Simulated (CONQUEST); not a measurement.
# Sc2C (P-3m1) in CONQUEST: reference runs, part 2 of 2

CONQUEST 1.3. Earlier steps stand in the parts before.

### 3 Single point, PBE (atoms moved at random, drawn with an rms of 0.05 Å)

Input file Conquest_input:

```
IO.Title Sc2C
IO.Coordinates coords.dat
IO.FractionalAtomicCoords T
IO.Iprint 2
IO.Iprint_init 1
General.NumberOfSpecies 2
General.PseudopotentialType hamann
AtomMove.TypeOfRun static
AtomMove.FullStress T
Grid.GridCutoff 150
DM.SolutionMethod diagon
Diag.MPMesh T
Diag.GammaCentred T
Diag.MPMeshX 8
Diag.MPMeshY 5
Diag.MPMeshZ 5
Diag.kT 0.00183747
minE.SCTolerance 1e-6
SC.MaxIters 100
IO.AtomChargeOutput T
%block ChemicalSpeciesLabel
1 44.960 Sc
2 12.010 C
%endblock
```

Input file coords.dat:

```
    6.2981494371     0.0000000000     0.0000000000
    0.0000000000    10.6767034626     0.0000000000
    0.0000000000     0.0000000000    10.9087148181
6
  0.0053360000   0.2734190000   0.6673690000 1 T T T
  0.5053360000   0.2734190000   0.1673690000 1 T T T
  0.4895955000   0.7083480000   0.8321935000 1 T T T
  0.9895955000   0.7083480000   0.3321935000 1 T T T
  0.0038530000   0.4942880000   0.0014430000 2 T T T
  0.5038530000   0.4942880000   0.5014430000 2 T T T
```

Potentials or basis: PseudoDojo NC PBE, DZP, grid cutoff 150 Ha.

Command:

```
$ Conquest
```

The log of the run:

```text
Simulation cell dimensions:     6.2981 a0 x    10.6767 a0 x    10.9087 a0

      Atomic coordinates (a0)
         Atom         X         Y         Z  Species
            1    0.0336    2.9192    7.2801        1
            2    3.1827    2.9192    1.8258        1
            3    3.0835    7.5628    9.0782        1
            4    6.2326    7.5628    3.6238        1
            5    0.0243    5.2774    0.0157        2
            6    3.1733    5.2774    5.4701        2

         Monkhorst-Pack mesh:   8 x   5 x   5 gamma-centred
        This calculation includes non-local pseudopotentials,
         with a maximum core radius of      8.11966410

    Job title: Sc2C
    Job to be run: static calculation

[... 5 lines left out ...]
      Using Fermi-Dirac smearing

    Integration grid size:     36 x   60 x   64

    Integration grid spacing:  0.175 a0 x 0.178 a0 x 0.170 a0

    Number of species:  2
    --------------------------------------------------------
    |   #  mass (au)  Charge (e)  SF Rad (a0)  NSF  Label  |
    --------------------------------------------------------
    |   1     44.960      11.000        8.363   19  Sc     |
    |   2     12.010       4.000        6.584   13  C      |
    --------------------------------------------------------
          SCF tolerance:                 0.00000100
          SCF iterations:               100

    The functional used will be GGA PBE96

           radial cut-off to be used is taken to be max PAO cut-off radius for this species:    8.119664

           greatest ang. mom. for making density from PAOs:  2

           radial cut-off to be used is taken to be max PAO cut-off radius for this species:    6.247137

           greatest ang. mom. for making density from PAOs:  2
    Minimum blocs/proc is     2160. Maximum blocs/proc is     2160
    set_atom_dens: In set_atomic_density, electrons :      52.000000000000
 matrix_size & matrix_size_padH =          102         102

    Screened ion int: energy:    -152.944024887509 Ha

    new_SC_potl: Starting.  Tolerance:  0.10000E-05

    PulayMixSC: Starting Pulay mixing, A_up =  0.500 A_dn =  0.500
    PulayMixSC: Spin non-polarised calculation.
          Harris-Foulkes Energy            :      -205.973115543407516 Ha
          GroundState Energy (E-(1/2)TS)   :      -205.973935297124825 Ha
          Free Energy (E-TS)               :      -205.974755050842106 Ha
          DFT Total Energy                 :      -204.795931282344014 Ha
          Total number of electrons        :        51.999999999999368
    PulayMixSC: Pulay iteration     1 residual:              0.66667E-02
          Harris-Foulkes Energy            :      -206.096829392535170 Ha
          GroundState Energy (E-(1/2)TS)   :      -206.098251902806680 Ha
          Free Energy (E-TS)               :      -206.099674413078219 Ha
          DFT Total Energy                 :      -203.565365235165757 Ha
          Total number of electrons        :        52.000034628229947
    PulayMixSC: Pulay iteration     2 residual:              0.90545E-02
          Harris-Foulkes Energy            :      -205.696389905917499 Ha
          GroundState Energy (E-(1/2)TS)   :      -205.697283577756224 Ha
          Free Energy (E-TS)               :      -205.698177249594949 Ha
          DFT Total Energy                 :      -205.620509256589798 Ha
          Total number of electrons        :        52.000052212697838
    PulayMixSC: Pulay iteration     3 residual:              0.14229E-02
          Harris-Foulkes Energy            :      -205.680936183482174 Ha
          GroundState Energy (E-(1/2)TS)   :      -205.681806146014083 Ha
          Free Energy (E-TS)               :      -205.682676108545991 Ha
          DFT Total Energy                 :      -205.670571287457733 Ha
          Total number of electrons        :        52.000059277080972
    PulayMixSC: Pulay iteration     4 residual:              0.93408E-03
          Harris-Foulkes Energy            :      -205.679877253086573 Ha
          GroundState Energy (E-(1/2)TS)   :      -205.680744896288985 Ha
          Free Energy (E-TS)               :      -205.681612539491397 Ha
          DFT Total Energy                 :      -205.671572576942424 Ha
          Total number of electrons        :        52.000063761252960
    PulayMixSC: Pulay iteration     5 residual:              0.80577E-03
          Harris-Foulkes Energy            :      -205.679149344215602 Ha
          GroundState Energy (E-(1/2)TS)   :      -205.680028871563707 Ha
          Free Energy (E-TS)               :      -205.680908398911811 Ha
          DFT Total Energy                 :      -205.671217162764123 Ha
          Total number of electrons        :        52.000087681243336
    PulayMixSC: Pulay iteration     6 residual:              0.43365E-03
          Harris-Foulkes Energy            :      -205.678075443378361 Ha
          GroundState Energy (E-(1/2)TS)   :      -205.678920843684665 Ha
          Free Energy (E-TS)               :      -205.679766243990940 Ha
          DFT Total Energy                 :      -205.678009281422703 Ha
          Total number of electrons        :        52.000087542624279
    PulayMixSC: Pulay iteration     7 residual:              0.66516E-04
          Harris-Foulkes Energy            :      -205.678034819413227 Ha
          GroundState Energy (E-(1/2)TS)   :      -205.678888963695073 Ha
          Free Energy (E-TS)               :      -205.679743107976918 Ha
          DFT Total Energy                 :      -205.678020016556985 Ha
          Total number of electrons        :        52.000087760270148
    PulayMixSC: Pulay iteration     8 residual:              0.23418E-04
          Harris-Foulkes Energy            :      -205.678042070403194 Ha
          GroundState Energy (E-(1/2)TS)   :      -205.678892309775705 Ha
          Free Energy (E-TS)               :      -205.679742549148244 Ha
          DFT Total Energy                 :      -205.678024998451065 Ha
          Total number of electrons        :        52.000086670470772
    PulayMixSC: Pulay iteration     9 residual:              0.23565E-04
          Harris-Foulkes Energy            :      -205.678038745040055 Ha
          GroundState Energy (E-(1/2)TS)   :      -205.678889157170659 Ha
          Free Energy (E-TS)               :      -205.679739569301262 Ha
          DFT Total Energy                 :      -205.678037676956563 Ha
          Total number of electrons        :        52.000086043189178
    PulayMixSC: Pulay iteration    10 residual:              0.50518E-05
          Harris-Foulkes Energy            :      -205.678038073608462 Ha
          GroundState Energy (E-(1/2)TS)   :      -205.678889135601338 Ha
          Free Energy (E-TS)               :      -205.679740197594214 Ha
          DFT Total Energy                 :      -205.678037952951911 Ha
          Total number of electrons        :        52.000085785564934
    PulayMixSC: Pulay iteration    11 residual:              0.21841E-05
          Harris-Foulkes Energy            :      -205.678037948050360 Ha
          GroundState Energy (E-(1/2)TS)   :      -205.678888926404113 Ha
          Free Energy (E-TS)               :      -205.679739904757866 Ha
          DFT Total Energy                 :      -205.678037844278492 Ha
          Total number of electrons        :        52.000086904595264
    PulayMixSC: Pulay iteration    12 residual:              0.15455E-05
          Harris-Foulkes Energy            :      -205.678038188397636 Ha
          GroundState Energy (E-(1/2)TS)   :      -205.678889059739817 Ha
          Free Energy (E-TS)               :      -205.679739931081997 Ha
          DFT Total Energy                 :      -205.678038184031038 Ha
          Total number of electrons        :        52.000087534446934
    PulayMixSC: Pulay iteration    13 residual:              0.37816E-06
    PulayMixSC: Reached SCF tolerance of  0.37816E-06 after     13 iterations
      | Number of electrons      =        52.000088
      |* band energy as 2Tr[K.H] =       -53.753270762950066 Ha
      |  screened ion-ion energy =      -152.944024887508618 Ha
      |  Ha correction           =         0.142337069320518 Ha
      |  XC correction           =         0.876949270329869 Ha
      | GS Energy as E-(1/2)TS   =      -205.678889059739817 Ha
      | Free Energy as E-TS      =      -205.679739931081997 Ha
      |* Harris-Foulkes energy   =      -205.678038188397636 Ha
      |* DFT total energy        =      -205.678038184031038 Ha
      |  estimated accuracy      =        -0.000000004366598 Ha

    force: Forces on atoms (Ha/a0)
    force:  Atom   X              Y              Z
    force:     1  -0.0022864267   0.0005896063  -0.0003069641
    force:     2  -0.0022864267   0.0005896063  -0.0003069641
    force:     3   0.0052101212   0.0026081716   0.0013967972
    force:     4   0.0052101212   0.0026081716   0.0013967972
    force:     5  -0.0028870708  -0.0034172559  -0.0011027622
    force:     6  -0.0028870708  -0.0034172559  -0.0011027622

    force: Maximum force :        0.00521012(Ha/a0) on atom         4 in x direction
    force: Force Residual:        0.00457520 Ha/a0
    force: Total stress:          0.08984507    -1.22737839     0.07340266 GPa
                            -1.22737839    -0.54768653    -0.21577233
                             0.07340266    -0.21577233     0.10110887
    force: Average pressure:      0.11891087 GPa

    force: Finished force
    get_E_and_F: Change in energy during last step of electronic optimisation: -0.24035E-06

    BIBLIOGRAPHY: Please consider citing the following references in the conquest.bib file

    CONQUEST:         Bowler2002pt, Miyazaki2004, Nakata2020
    Basis:            Bowler2019
    DM:               Bowler:2006xr
    Pseudopotentials: Hamann2013, Bowler2019
    XC functional:    Perdew1996
```

Wall time 2.8 min (1 thread of Intel Xeon 6975P-C (Granite Rapids), shared host); peak memory 1.6 GiB.

What came out:

- Free energy: -5596.8308 eV
- Pressure: 0.1 GPa
- Largest force: 0.308 eV/Å
- Band gap on the k mesh: none (metal or under the smearing width)
- Mulliken charges: Sc +0.69, +0.72; C -1.41 e

Forces on the atoms (eV/Å):
```
Sc  -0.118  0.030 -0.016
Sc  -0.118  0.030 -0.016
Sc   0.268  0.134  0.072
Sc   0.268  0.134  0.072
C   -0.148 -0.176 -0.057
C   -0.148 -0.176 -0.057
```

Stress tensor (GPa, compression positive):
```
-0.09  1.23 -0.07
 1.23  0.55  0.22
-0.07  0.22 -0.10
```

Caveat: Mulliken charges move with the basis; the box holds several primitive cells, so bands are folded and the points are those of the box's own zone; the basis of atomic orbitals isn't converged, which shifts pressures, moduli and gaps.
